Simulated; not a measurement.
## Ionic part of the dielectric constant of TlCl, mode by mode

Theory: DFT LDA, scalar-relativistic, plane waves, PAW. Settings: 420 eV plane-wave cutoff, Γ-centred 8×8×8 mesh, fixed occupations. No spin polarisation. Phonons by linear response, acoustic sum rule imposed.

Symmetry: Fm-3m, No. 225, cubic system. The conventional cell has a = 6.197 Å, b = 6.197 Å, c = 6.197 Å, α = 90.00°, β = 90.00°, γ = 90.00°. Around Tl (site symmetry m-3m) lie 6 Cl at 3.10 Å. Around Cl (site symmetry m-3m) lie 6 Tl at 3.10 Å.

Spin–orbit coupling is left out, which matters for heavy elements.

The primitive cell has V = 59.49 Å³ and ε∞,zz = 5.167. Each polar mode adds Δε = (4.92064×10⁷/V)·S/ν² along z, with S its oscillator strength in e²/amu, ν in cm⁻¹ and V in Å³.

Problem. From these modes, find each Δε and ε0,zz.
```tsv
ν (cm⁻¹)	S_zz (e²/amu)
89.4	0.123
```

Solution.
```csv
ν (cm⁻¹),Δε
89.4,12.74
```

The sum is 12.739, so ε0,zz = 17.91; the run's tensor has 17.91.

Problem. Where do the longitudinal modes lie for a wave vector along z?

Solution. At 166 cm⁻¹. The Lyddane–Sachs–Teller product Π(ν_LO/ν_TO)² = 3.47 matches ε0/ε∞ = 3.47.

This rock-salt form isn't the usual stable structure of the compound.

Time and hardware: the LDA phonon run behind this took 74 s of wall time on one thread (processor not recorded). The program was a development build.
